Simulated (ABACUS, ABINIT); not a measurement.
This is a calculation of BiBrO for ABACUS 3.10.1. 

File INPUT:

```
INPUT_PARAMETERS
suffix              BiBrO
calculation         scf
basis_type          pw
pseudo_dir          ./
symmetry            1
dft_functional      pbesol
ecutwfc             84
pseudo_rcut         7
nspin               1
nbands              34
ks_solver           dav
smearing_method     fd
smearing_sigma      0.00367493
scf_thr             1e-08
scf_nmax            100
mixing_type         broyden
mixing_beta         0.7
cal_force           1
cal_stress          1
out_chg             1
out_pot             2
out_elf             1
```

File STRU:

```
ATOMIC_SPECIES
Bi 208.9804 Bi.upf
Br 79.9040 Br.upf
O 15.9990 O.upf

LATTICE_CONSTANT
1.8897261246

LATTICE_VECTORS
3.9160000000 0.0000000000 0.0000000000
0.0000000000 3.9160000000 0.0000000000
0.0000000000 0.0000000000 8.0770000000

ATOMIC_POSITIONS
Direct

Bi
0.0
2
0.5000000000 0.0000000000 0.8460000000 1 1 1
0.0000000000 0.5000000000 0.1540000000 1 1 1

Br
0.0
2
0.5000000000 0.0000000000 0.3470000000 1 1 1
0.0000000000 0.5000000000 0.6530000000 1 1 1

O
0.0
2
0.5000000000 0.5000000000 0.0000000000 1 1 1
0.0000000000 0.0000000000 0.0000000000 1 1 1
```

The input KPT:

```
K_POINTS
0
Gamma
7 7 4 0 0 0
```

Potentials or basis: PseudoDojo NC SR 0.4.1 PBEsol standard, plane waves.

Launch:

```bash
$ OMP_NUM_THREADS=1 mpirun -np 4 abacus > log
```

What does the same run look like in ABINIT 10.8.3 (patched build)? Potentials or basis there: PseudoDojo NC SR PBEsol v0.4.1 standard, cutoff 1143 eV.

As run (cutoffs and basis follow the program's own potentials, and thresholds, step limits or extra output files can differ):

Contents of run.abi:

```
pp_dirpath "./"
pseudos "Bi.upf, Br.upf, O.upf"

acell 3*1.0 Angstrom
rprim
     3.9160000000     0.0000000000     0.0000000000
     0.0000000000     3.9160000000     0.0000000000
     0.0000000000     0.0000000000     8.0770000000
ntypat 3
znucl 83 35 8
natom 6
typat 1 1 2 2 3 3
xred
     0.5000000000     0.0000000000     0.8460000000
     0.0000000000     0.5000000000     0.1540000000
     0.5000000000     0.0000000000     0.3470000000
     0.0000000000     0.5000000000     0.6530000000
     0.5000000000     0.5000000000     0.0000000000
     0.0000000000     0.0000000000     0.0000000000

ecut 42.0

kptopt 1
ngkpt 7 7 4
nshiftk 1
shiftk 0.0 0.0 0.0

ixc -116133

nband 34
occopt 3
tsmear 0.05 eV

nstep 100
tolvrs 1.0e-10

iomode 3
prtwf 0
prtden 0
prteig 0
prtebands 0
prtvol 2
```

Potentials or basis: PseudoDojo NC SR PBEsol v0.4.1 standard.

The run is started by

```console
$ mpirun --bind-to none -np 4 abinit run.abi > log 2>&1
```

Both were run:

|  | ABACUS | ABINIT |
| --- | --- | --- |
| Pressure | 0.4 GPa | 0.4 GPa |
| Largest force | 0.248 eV/Å | 0.248 eV/Å |

Pressure is positive in compression.

Wall times with 6 atoms in the input: PBEsol single point in ABINIT, 1.9 min, on 4 MPI ranks of Intel Xeon 6975P-C (Granite Rapids). The hosts were shared with other jobs, which can slow a run.
